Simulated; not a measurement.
Input and command of a calculation (plane waves; scalar-relativistic PAW potentials unless the input names others):

```yaml
crystal:
  lattice:
    - [5.2270052173, 0.0, 0.0]
    - [0.0, 5.2270052173, 0.0]
    - [0.0, 0.0, 5.2006595874]
  atoms:
    - { symbol: SBx, position: [0.0, 0.0, 0.0] }
basis:
  ecutwfc: 420
kpoints:
  mp_grid: { grid: [8, 8, 8] }
hamiltonian:
  xc: pbesol
scf:
  occupations: { method: gaussian, width: 0.1 }
  max_iter: 80
output:
  forces: true
  eigenvalues: true
  stress: true
```

```bash
dft run input.yaml --threads 1 --pin off --max-ram 1331MiB --backend cpu --events-out ev --progress --plain --runs-dir out
```

Task: What is wrong with this input?

Result: The program refuses it, because of an unknown element (crystal.atoms[0].symbol: "Sb" → "SBx"). With the sound run's settings it is accepted.

Abridged log:
```
Error: YAML parse error: error: line 7 column 17: `SBx` is not an element symbol (H … Og, case-exact)
 --> <input>:7:17
  |
5 |     - [0.0, 0.0, 5.2006595874]
6 |   atoms:
7 |     - { symbol: SBx, position: [0.0, 0.0, 0.0] }
  |                 ^ `SBx` is not an element symbol (H … Og, case-exact)
8 | basis:
9 |   ecutwfc: 420
  |
```